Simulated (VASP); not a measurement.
Crystal: ZrNi.

```
CELL_PARAMETERS angstrom
1.63400 -4.96850 0.00000
1.63400 4.96850 0.00000
0.00000 0.00000 4.10100
ATOMIC_POSITIONS crystal
Zr 0.63910 0.36090 0.25000
Zr 0.36090 0.63910 0.75000
Ni 0.91830 0.08170 0.25000
Ni 0.08170 0.91830 0.75000
```

```yaml
Program: VASP 6.6.1
Task: relaxation of cell and atoms
Functional: LDA
Potentials_or_basis: VASP PAW LDA potentials, release 64 (Zr_sv, Ni)
Cutoff: 600 eV
k_mesh: 12 × 12 × 10
Occupations: methfessel-paxton, width 0.1 eV
Spin: no spin polarisation
```

At the start: pressure -8.5 GPa; volume 16.65 Å³/atom.

Where does the relaxation end?

Over 13 steps the energy falls by 27.6 meV/atom and the volume is 15.73 Å³/atom (-5.5 %); space group Cmcm (No. 63, to 0.05 Å).

Step by step:
| step | energy change (eV) | largest force (eV/Å) | pressure (GPa) | volume (Å³) |
| --- | --- | --- | --- | --- |
| 1 | 0.0000 | 0.2205 | -8.46 | 66.59 |
| 2 | 0.0793 | 0.4082 | 14.23 | 58.47 |
| 3 | -0.1064 | 0.0871 | -0.07 | 62.92 |
| 4 | -0.1064 | 0.0890 | 0.04 | 62.85 |
| 5 | -0.1063 | 0.0908 | 0.24 | 62.77 |
| 6 | -0.1083 | 0.0627 | 0.30 | 62.78 |
| 7 | -0.1102 | 0.0129 | 0.32 | 62.77 |
| 8 | -0.1102 | 0.0147 | 0.29 | 62.77 |
| 9 | -0.1100 | 0.0180 | -0.44 | 63.10 |
| 10 | -0.1103 | 0.0155 | -0.06 | 62.90 |
| 11 | -0.1103 | 0.0156 | -0.01 | 62.89 |
| 12 | -0.1103 | 0.0158 | 0.04 | 62.89 |
| 13 | -0.1104 | 0.0035 | -0.02 | 62.90 |

Final structure:
```yaml
crystal:
  lattice:
    - [1.62002, -4.89269, 0.00000]
    - [1.62002, 4.89269, 0.00000]
    - [0.00000, 0.00000, 3.96791]
  atoms:
    - { symbol: Zr, position: [0.63871, 0.36129, 0.25000] }
    - { symbol: Zr, position: [0.36129, 0.63871, 0.75000] }
    - { symbol: Ni, position: [0.91701, 0.08299, 0.25000] }
    - { symbol: Ni, position: [0.08299, 0.91701, 0.75000] }
```

Cost: the LDA cell relaxation behind this (4 atoms in its input) needed 28 min on 2 MPI ranks of AMD EPYC 9R45 (Zen 5). The command was `mpirun -np 2 vasp_std > vasp.out`. The host was shared with other jobs, which can slow a run.
